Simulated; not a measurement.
RbAlF4: input, output and frames of a trajectory

These are results of an electronic-structure code, DFT PBE, scalar-relativistic, plane waves, PAW, not measurements. Cutoff 420 eV, shifted (0.5, 0.5, 0.5 steps) 2×2×2 k-points, Fermi–Dirac smearing of 0.22 eV. The mesh is coarse. No spin polarisation.

18 atoms, starting at 1.10 times the perfect crystal's volume (space group P4/mmm, the cell as given, not relaxed at this level); constant energy, velocities drawn at 2600 K, fixed cell; 30 steps of 8 fs. The run is short and not equilibrated. The time step is too long for these atoms, so the motion is inaccurate.

The run converged.

It took 54 s on 4 threads of Intel(R) Xeon(R) 6975P-C (Granite Rapids), on a shared host, peak memory 0.77 GiB.

Command:
```bash
dft run input.yaml --threads 4 --pin off --max-ram 5120MiB --backend cpu --events-out ev --progress --plain --runs-dir out
```

Input:
```yaml
crystal:
  lattice:
    - [-3.7767000304, 3.7767000304, 0.0]
    - [0.0, 0.0, -6.5096616361]
    - [-3.7767000304, -7.5534000608, 0.0]
  atoms:
    - { symbol: Rb, position: [0.1666666667, 0.5, 0.3333333333] }
    - { symbol: Rb, position: [0.5, 0.5, 0.0] }
    - { symbol: Rb, position: [0.8333333333, 0.5, 0.6666666667] }
    - { symbol: Al, position: [0.3333333333, 0.0, 0.6666666667] }
    - { symbol: Al, position: [0.6666666667, 0.0, 0.3333333333] }
    - { symbol: Al, position: [0.0, 0.0, 0.0] }
    - { symbol: F, position: [0.0, 0.0, 0.5] }
    - { symbol: F, position: [0.3333333333, 0.0, 0.1666666667] }
    - { symbol: F, position: [0.6666666667, 0.0, 0.8333333333] }
    - { symbol: F, position: [0.5, 0.0, 0.5] }
    - { symbol: F, position: [0.8333333333, 0.0, 0.1666666667] }
    - { symbol: F, position: [0.1666666667, 0.0, 0.8333333333] }
    - { symbol: F, position: [0.3333333333, 0.723, 0.6666666667] }
    - { symbol: F, position: [0.6666666667, 0.723, 0.3333333333] }
    - { symbol: F, position: [0.0, 0.723, 0.0] }
    - { symbol: F, position: [0.3333333333, 0.277, 0.6666666667] }
    - { symbol: F, position: [0.6666666667, 0.277, 0.3333333333] }
    - { symbol: F, position: [0.0, 0.277, 0.0] }
basis:
  ecutwfc: 420
kpoints:
  mp_grid: { grid: [2, 2, 2], shift: [0.5, 0.5, 0.5] }
hamiltonian:
  xc: pbe
scf:
  occupations: { method: fermi_dirac, width: 0.2241 }
  lower_state_search: "off"
  convergence: { dr2_threshold: 1.0e-07 }
output:
  forces: true
  stress: true
md:
  timestep: 8.0
  n_steps: 30
  ensemble: nve
  temperature: 2600.0
  initial_velocities: maxwell_boltzmann
  seed: 76930
```

Output (its end):
```
...
Free energy (F): -21139.163164 eV
Harris-Foulkes:  -21139.163164 eV  (|F-HF|=9.58e-9)
Internal energy: -21139.163160 eV  (E = F + TS)
E sigma→0 (E₀):  -21139.163162 eV
Entropy (-TS):   -0.000004 eV (-0.000 meV/atom)
Fermi energy:    5.099799 eV
--- Per-component energies (eV) ---
  E_band       = -733.846267
  E_kinetic    = 3147.572773
  E_local      = -9752.527189  (includes V_loc(G=0)·N_el)
  E_nonlocal   = 1425.951352
  E_hartree    = 3548.559313
  E_xc         = -1476.310963
  E_vxc        = -1735.222158  (∫ρ·V_xc dr)
  E_paw        = -11663.932060  (= ΣΔE_a)
  E_vpaw       = -916.766553  (= ΣTr[D̂ρ^β])
  E_aug_tail   = 0.024927  (compensation charges beyond the density's cutoff)
  E_ewald      = -6368.501312
  E_smearing   = -0.000004  (= −TS)
  E_closure    = 0.000000  (closes the sum)
  Σ components = -21139.163164   (vs F -21139.163164, Δ=0.00e0)
--- Forces (eV/Å), atoms counted from 1 ---
  atom   1  Rb    -0.87692908     0.25018645     0.56586108
  atom   2  Rb    -0.51189669    -0.69153522    -0.01347556
  atom   3  Rb     0.38515852     0.63637355    -0.12250136
  atom   4  Al     1.19469941    -1.09051675    -1.45213934
  atom   5  Al    -2.05968723     0.13831792    -1.46235498
  atom   6  Al     0.71770342     0.82190701     2.83359714
  atom   7  F      1.00014870     0.75189114     0.23836676
  atom   8  F      0.38064533     0.02198330     0.08025881
  atom   9  F      0.14437212     0.55920804    -0.30492444
  atom  10  F      0.41962511     1.36915996     0.97206218
  atom  11  F     -0.11111125    -1.13946342     0.54453508
  atom  12  F     -1.60147502    -2.05159059     1.24265512
  atom  13  F     -0.24897027     0.17513681     0.26055603
  atom  14  F      0.57465022    -0.88617029    -0.92571273
  atom  15  F      0.55588015     0.37251769    -0.69413936
  atom  16  F     -0.74268858     0.42161843    -0.64407791
  atom  17  F      0.26440455    -0.15421754     1.38925363
  atom  18  F      0.51546674     0.49518210    -2.50738589
  max |Σ_I F_I| component: 4.34e-4 eV/Å
--- Stress (GPa, compression-positive) ---
       -1.253407      -0.498944      -0.408150
       -0.498943       0.869168      -0.822871
       -0.408152      -0.822875       0.615030
  P = ⅓ Tr σ = 0.0769 GPa (0.769 kbar)
--- MD trajectory: 30 steps, t = 0.0 → 240.0 fs ---
  final state: T = 1588.7 K   F+E_penalty+E_count = -21139.16316447 eV   E_kin = 3.491012 eV
  conserved energy: peak-to-peak 4.496e-1 eV (2.498e-2 eV/atom) over 240.0 fs
```

Frames along the run (Å, eV/Å; dE is the potential energy from the first frame):

```xyz
18
Lattice="-3.777 3.777 0.000 0.000 0.000 -6.510 -3.777 -7.553 0.000" Properties=species:S:1:pos:R:3:forces:R:3 pbc="T T T" time_fs=0.00 dE_eV=0.0000 T_K=2600
Rb   -1.888   -1.888   -3.255    0.000    0.000    0.000
Rb   -1.888    1.888   -3.255    0.000    0.000    0.000
Rb   -5.665   -1.888   -3.255    0.000    0.000    0.000
Al   -3.777   -3.777    0.000    0.000    0.000    0.000
Al   -3.777    0.000    0.000    0.000    0.000    0.000
Al    0.000    0.000    0.000    0.000    0.000    0.000
F    -1.888   -3.777    0.000    0.000    0.000    0.000
F    -1.888    0.000    0.000    0.000    0.000    0.000
F    -5.665   -3.777    0.000    0.000    0.000    0.000
F    -3.777   -1.888    0.000    0.000    0.000    0.000
F    -3.777    1.888    0.000    0.000    0.000    0.000
F    -3.777   -5.665    0.000    0.000    0.000    0.000
F    -3.777   -3.777   -4.706    0.000    0.000   -0.313
F    -3.777    0.000   -4.706    0.000    0.000   -0.313
F     0.000    0.000   -4.706    0.000    0.000   -0.313
F    -3.777   -3.777   -1.803    0.000    0.000    0.313
F    -3.777    0.000   -1.803    0.000    0.000    0.313
F     0.000    0.000   -1.803    0.000    0.000    0.313
18
Lattice="-3.777 3.777 0.000 0.000 0.000 -6.510 -3.777 -7.553 0.000" Properties=species:S:1:pos:R:3:forces:R:3 pbc="T T T" time_fs=24.00 dE_eV=3.0539 T_K=1310
Rb   -1.925   -2.054   -3.371    0.074    0.237   -0.258
Rb   -1.915    1.759   -3.315   -0.057    0.336   -0.311
Rb   -5.461   -1.845   -3.047   -0.276   -0.331   -0.391
Al   -3.814   -3.992   -0.092   -0.119    2.561    1.377
Al   -3.683    0.055    0.033   -0.996   -1.420   -0.985
Al   -0.093    0.232   -0.138    0.666   -2.160    1.261
F    -2.044   -3.801    0.005    1.847   -0.360   -0.424
F    -1.922    0.116   -0.357   -0.190    0.334    0.951
F    -5.824   -3.443   -0.109    1.439   -0.550   -0.338
F    -3.617   -1.894    0.372   -0.259    1.361   -1.952
F    -3.747    2.262    0.096   -0.015   -2.557   -1.114
F    -3.933   -5.718    0.429   -0.553    1.631   -1.122
F    -3.864   -3.776   -4.860   -0.480   -0.324    1.214
F    -3.820   -0.003   -4.745    0.261    1.131    0.140
F    -0.186   -0.053   -4.613   -0.208    0.345   -0.497
F    -3.689   -3.875   -1.869   -0.686   -0.319    0.767
F    -3.766   -0.006   -1.841   -0.613    0.212    1.226
F    -0.048    0.453   -1.899    0.164   -0.126    0.456
18
Lattice="-3.777 3.777 0.000 0.000 0.000 -6.510 -3.777 -7.553 0.000" Properties=species:S:1:pos:R:3:forces:R:3 pbc="T T T" time_fs=40.00 dE_eV=2.7863 T_K=1408
Rb   -1.947   -2.158   -3.457    0.215    0.460   -0.155
Rb   -1.934    1.684   -3.365   -0.125    0.505   -0.120
Rb   -5.334   -1.827   -2.920   -0.708   -0.530   -0.346
Al   -3.854   -3.826   -0.044   -0.419   -0.436    1.653
Al   -3.832   -0.049   -0.016    1.155    1.806    1.207
Al   -0.076    0.190   -0.058   -0.456    0.179    0.266
F    -1.868   -3.867   -0.054   -1.209    0.076    0.354
F    -1.816    0.241   -0.478   -1.538   -0.786    1.150
F    -5.739   -3.302   -0.229    0.658   -0.512    0.389
F    -3.552   -1.714    0.341    0.085   -2.129   -1.049
F    -3.735    2.155    0.001    0.039   -0.428   -0.802
F    -4.117   -5.636    0.540    0.687    0.606   -1.966
F    -3.992   -3.815   -4.757    0.424    1.478    0.060
F    -3.807    0.157   -4.775    0.072    0.388    0.204
F    -0.343   -0.036   -4.662    0.456   -0.409   -0.849
F    -3.728   -3.990   -1.792   -0.102    0.607    0.709
F    -3.841    0.024   -1.691   -0.334   -0.053   -1.780
F    -0.062    0.736   -1.907    1.098   -0.821    1.075
18
Lattice="-3.777 3.777 0.000 0.000 0.000 -6.510 -3.777 -7.553 0.000" Properties=species:S:1:pos:R:3:forces:R:3 pbc="T T T" time_fs=64.00 dE_eV=3.0351 T_K=1313
Rb   -1.972   -2.289   -3.588   -0.109    0.481    0.475
Rb   -1.964    1.600   -3.439    0.615    0.792    0.740
Rb   -5.184   -1.829   -2.747   -1.167   -0.916   -0.089
Al   -3.956   -3.655    0.194    1.142   -0.685   -1.227
Al   -3.828    0.081    0.026   -0.027    0.094   -2.458
Al   -0.137    0.172   -0.001    0.076    1.497   -3.009
F    -1.914   -3.955   -0.013    0.771    0.245    1.282
F    -1.952    0.232   -0.391   -0.192   -0.795    0.467
F    -5.560   -3.200   -0.268   -2.338   -0.124    1.571
F    -3.438   -1.859    0.089   -0.226    1.099    0.312
F    -3.726    1.969   -0.295   -0.376    1.543    0.213
F    -4.239   -5.404    0.340    0.210   -1.275    1.146
F    -4.089   -3.563   -4.553    0.234    0.171   -0.132
F    -3.772    0.426   -4.789    0.111   -0.993   -0.131
F    -0.455   -0.103   -4.882    0.649   -0.432    1.049
F    -3.786   -3.997   -1.532    0.540    0.860   -1.188
F    -4.001    0.062   -1.831    0.647    0.297    0.680
F     0.128    0.921   -1.670   -0.561   -1.858    0.298
18
Lattice="-3.777 3.777 0.000 0.000 0.000 -6.510 -3.777 -7.553 0.000" Properties=species:S:1:pos:R:3:forces:R:3 pbc="T T T" time_fs=88.00 dE_eV=2.7217 T_K=1460
Rb   -1.995   -2.385   -3.694    0.667    0.832    0.426
Rb   -1.961    1.564   -3.475    0.609    0.694    0.398
Rb   -5.108   -1.886   -2.580   -1.298   -0.406   -0.019
Al   -3.931   -3.603    0.247   -0.221    0.431   -0.657
Al   -3.815    0.324   -0.196   -0.981   -0.342    1.381
Al   -0.258    0.288   -0.075    1.869    0.435   -1.495
F    -1.925   -3.977    0.341    0.185    0.439   -0.420
F    -2.068    0.033   -0.200    0.867    0.928   -0.967
F    -5.802   -3.187    0.127    0.406   -0.631    0.336
F    -3.387   -1.881   -0.095   -0.935    0.447    0.507
F    -3.803    2.162   -0.563   -0.055   -0.138    0.364
F    -4.286   -5.450    0.352   -0.024    0.179    0.531
F    -4.115   -3.253   -4.446   -0.066   -1.326   -1.724
F    -3.712    0.442   -4.905    0.101   -0.263   -0.905
F    -0.366   -0.254   -5.002    0.147   -0.188    1.731
F    -3.730   -3.791   -1.525   -0.075   -0.545    0.065
F    -3.995    0.182   -1.927    0.286    0.181    0.317
F     0.253    0.768   -1.725   -1.482   -0.726    0.133
18
Lattice="-3.777 3.777 0.000 0.000 0.000 -6.510 -3.777 -7.553 0.000" Properties=species:S:1:pos:R:3:forces:R:3 pbc="T T T" time_fs=112.00 dE_eV=4.5647 T_K=694
Rb   -1.980   -2.428   -3.772    0.754    1.024    0.592
Rb   -1.921    1.574   -3.486    0.210    0.521    0.032
Rb   -5.117   -1.969   -2.421   -1.271    0.333   -0.913
Al   -3.920   -3.492    0.179    0.034   -0.799   -0.519
Al   -3.949    0.501   -0.215    1.018   -0.183   -2.090
Al   -0.164    0.331   -0.060   -0.350   -1.015    0.486
F    -1.893   -3.882    0.566   -0.933    0.518   -2.075
F    -1.964    0.072   -0.265    0.022    1.081   -0.772
F    -5.990   -3.316    0.571    0.384    0.363   -2.747
F    -3.582   -1.754   -0.150   -0.622   -0.125    0.013
F    -3.896    2.343   -0.716    0.295   -1.362    1.054
F    -4.330   -5.476    0.528    0.713    0.432   -1.003
F    -4.129   -3.260   -4.699    0.472   -0.142    2.016
F    -3.601    0.390   -5.150    0.579    0.409    3.031
F    -0.242   -0.427   -4.820   -0.946    0.281   -0.714
F    -3.666   -3.730   -1.554    0.112   -1.178    0.659
F    -3.917    0.332   -1.979   -0.615   -0.625    0.657
F     0.107    0.559   -2.107    0.144    0.466    2.293
18
Lattice="-3.777 3.777 0.000 0.000 0.000 -6.510 -3.777 -7.553 0.000" Properties=species:S:1:pos:R:3:forces:R:3 pbc="T T T" time_fs=128.00 dE_eV=3.7255 T_K=1053
Rb   -1.942   -2.421   -3.804    0.539    0.872    0.626
Rb   -1.884    1.599   -3.490    0.391    0.618    0.199
Rb   -5.169   -2.015   -2.345   -1.131    0.161   -1.211
Al   -3.920   -3.478    0.118    0.154   -0.965    2.352
Al   -3.918    0.587   -0.254    1.399   -1.932    1.139
Al   -0.100    0.271   -0.069   -2.182    0.114    0.157
F    -2.004   -3.734    0.410    0.801    0.778   -1.079
F    -1.896    0.278   -0.439   -0.886    0.189    0.231
F    -6.034   -3.369    0.490    1.473    0.326   -1.710
F    -3.826   -1.697   -0.172    0.023   -0.055    0.088
F    -3.921    2.273   -0.667    0.099   -0.042    0.945
F    -4.262   -5.407    0.516    0.625   -0.331   -0.808
F    -4.080   -3.323   -4.685   -0.093    0.140    0.768
F    -3.473    0.416   -5.031   -0.932   -0.050   -1.227
F    -0.283   -0.513   -4.729   -0.554    0.726   -1.497
F    -3.609   -3.871   -1.483   -0.252   -0.429   -1.346
F    -3.950    0.337   -2.002   -0.507   -0.655    0.574
F    -0.006    0.465   -2.011    1.033    0.535    1.799
18
Lattice="-3.777 3.777 0.000 0.000 0.000 -6.510 -3.777 -7.553 0.000" Properties=species:S:1:pos:R:3:forces:R:3 pbc="T T T" time_fs=152.00 dE_eV=2.8374 T_K=1431
Rb   -1.859   -2.368   -3.817    0.190    0.351    0.688
Rb   -1.807    1.670   -3.483    0.331    0.450    0.551
Rb   -5.305   -2.078   -2.294   -0.621    0.024   -1.079
Al   -3.900   -3.606    0.236   -0.055    0.277   -1.760
Al   -3.698    0.387   -0.202   -2.702   -0.295   -1.800
Al   -0.248    0.200   -0.001    1.019    0.475   -0.190
F    -1.998   -3.337    0.004   -0.311   -0.034    1.310
F    -2.029    0.603   -0.608    0.934   -0.817    0.704
F    -5.833   -3.404    0.017    0.533   -0.701    1.092
F    -4.137   -1.643   -0.142    1.452    0.094    0.885
F    -3.951    2.194   -0.398   -0.104   -0.509   -0.277
F    -4.033   -5.407    0.376   -0.024   -1.087    1.169
F    -4.029   -3.399   -4.501   -0.164   -0.275   -0.933
F    -3.463    0.428   -5.059    0.042   -0.526    1.243
F    -0.454   -0.431   -4.938   -0.175    1.178    1.094
F    -3.631   -4.119   -1.571   -0.811    0.993    0.336
F    -4.091    0.211   -1.919    0.442   -0.015   -0.246
F     0.064    0.450   -1.607    0.024    0.418   -2.788
18
Lattice="-3.777 3.777 0.000 0.000 0.000 -6.510 -3.777 -7.553 0.000" Properties=species:S:1:pos:R:3:forces:R:3 pbc="T T T" time_fs=176.00 dE_eV=3.3013 T_K=1245
Rb   -1.764   -2.289   -3.789   -0.239    0.340    0.192
Rb   -1.710    1.771   -3.443   -0.329    0.455    0.253
Rb   -5.476   -2.133   -2.318    0.777    0.741   -1.491
Al   -3.866   -3.718    0.108    1.571    0.076    1.104
Al   -3.840    0.082   -0.248    0.371    3.199    1.506
Al   -0.256    0.230   -0.119   -0.933   -1.190    2.194
F    -2.063   -2.990   -0.093   -0.878   -2.037    0.699
F    -2.029    0.701   -0.581   -0.059   -1.386    0.260
F    -5.513   -3.612   -0.207   -2.790   -0.118    1.371
F    -4.103   -1.578    0.080   -0.103   -0.890   -0.425
F    -3.990    2.147   -0.188    0.388    1.162   -0.573
F    -3.774   -5.626    0.487    0.562    0.734   -0.238
F    -4.018   -3.538   -4.564    0.318   -0.093   -1.204
F    -3.502    0.296   -4.986   -0.347   -0.220   -0.644
F    -0.687   -0.087   -4.802    0.961   -0.048   -1.332
F    -3.833   -4.127   -1.595    1.237    0.001   -0.704
F    -4.140    0.052   -1.945    0.450    0.057   -0.138
F     0.136    0.500   -1.735   -0.958   -0.781   -0.829
18
Lattice="-3.777 3.777 0.000 0.000 0.000 -6.510 -3.777 -7.553 0.000" Properties=species:S:1:pos:R:3:forces:R:3 pbc="T T T" time_fs=200.00 dE_eV=3.2423 T_K=1281
Rb   -1.683   -2.188   -3.745   -0.489    0.444    0.297
Rb   -1.634    1.907   -3.382   -0.865    0.665    0.229
Rb   -5.605   -2.150   -2.428    0.661    0.268   -0.663
Al   -3.766   -3.831    0.050   -2.317   -0.428   -1.473
Al   -4.017    0.222   -0.125    0.888   -0.664   -1.259
Al   -0.290    0.193   -0.105    0.790    0.759    0.725
F    -2.193   -3.120    0.012    2.741   -0.648   -0.289
F    -1.992    0.468   -0.480   -1.027    0.014    0.107
F    -5.680   -3.903   -0.051    0.257    0.029   -0.260
F    -4.055   -1.630    0.172   -0.744    0.169   -1.430
F    -3.961    2.239   -0.141   -0.320   -1.872   -0.203
F    -3.395   -5.715    0.521   -0.343    0.615   -1.933
F    -3.926   -3.693   -4.836   -0.031    0.443    2.951
F    -3.621    0.148   -4.980   -0.139    1.124    0.895
F    -0.727    0.169   -4.756    0.814   -1.346   -1.517
F    -3.774   -4.080   -1.730    0.302    0.173    0.664
F    -4.070   -0.064   -1.950   -0.098    0.822    1.422
F    -0.080    0.335   -2.001   -0.078   -0.567    1.736
18
Lattice="-3.777 3.777 0.000 0.000 0.000 -6.510 -3.777 -7.553 0.000" Properties=species:S:1:pos:R:3:forces:R:3 pbc="T T T" time_fs=216.00 dE_eV=2.9574 T_K=1414
Rb   -1.647   -2.104   -3.705   -0.678    0.321    0.368
Rb   -1.613    2.021   -3.332   -0.734   -0.328   -0.073
Rb   -5.665   -2.147   -2.530    0.641    0.401   -0.374
Al   -3.901   -3.933   -0.029    0.976    1.987    1.962
Al   -4.023    0.314   -0.124    1.814   -1.654    1.509
Al   -0.257    0.216   -0.017    0.078   -1.686   -3.707
F    -1.950   -3.350    0.055   -2.504   -0.250    0.085
F    -2.102    0.283   -0.390    0.714    0.572    0.510
F    -5.825   -4.089    0.053    1.533    0.224   -0.460
F    -4.136   -1.687    0.027    0.025   -1.380   -0.355
F    -3.979    2.098   -0.151   -0.188    0.716   -0.026
F    -3.177   -5.673    0.259   -1.660    0.180   -1.036
F    -3.847   -3.741   -4.722   -0.304   -0.208   -0.800
F    -3.733    0.199   -4.894    0.425    0.182    0.299
F    -0.617    0.138   -4.947    0.102   -0.058    2.829
F    -3.653   -4.034   -1.779   -0.770    0.168    0.745
F    -4.024   -0.029   -1.755   -0.431    0.243   -2.511
F    -0.271    0.119   -1.929    0.960    0.570    1.036
18
Lattice="-3.777 3.777 0.000 0.000 0.000 -6.510 -3.777 -7.553 0.000" Properties=species:S:1:pos:R:3:forces:R:3 pbc="T T T" time_fs=240.00 dE_eV=2.4160 T_K=1589
Rb   -1.632   -1.962   -3.624   -0.877    0.250    0.566
Rb   -1.621    2.174   -3.261   -0.512   -0.692   -0.013
Rb   -5.719   -2.118   -2.703    0.385    0.636   -0.123
Al   -3.924   -3.776    0.085    1.195   -1.091   -1.452
Al   -3.865    0.174    0.013   -2.060    0.138   -1.462
Al   -0.198    0.023   -0.148    0.718    0.822    2.834
F    -1.998   -3.718    0.144    1.000    0.752    0.238
F    -2.116    0.123   -0.140    0.381    0.022    0.080
F    -5.718   -4.297    0.098    0.144    0.559   -0.305
F    -4.230   -2.086   -0.248    0.420    1.369    0.972
F    -4.052    2.025   -0.153   -0.111   -1.139    0.545
F    -3.269   -5.673   -0.310   -1.601   -2.052    1.243
F    -3.807   -3.850   -4.691   -0.249    0.175    0.261
F    -3.781    0.291   -4.721    0.575   -0.886   -0.926
F    -0.366    0.098   -4.848    0.556    0.373   -0.694
F    -3.672   -3.909   -1.711   -0.743    0.422   -0.644
F    -4.033    0.095   -1.880    0.264   -0.154    1.389
F    -0.339   -0.068   -1.791    0.515    0.495   -2.507
```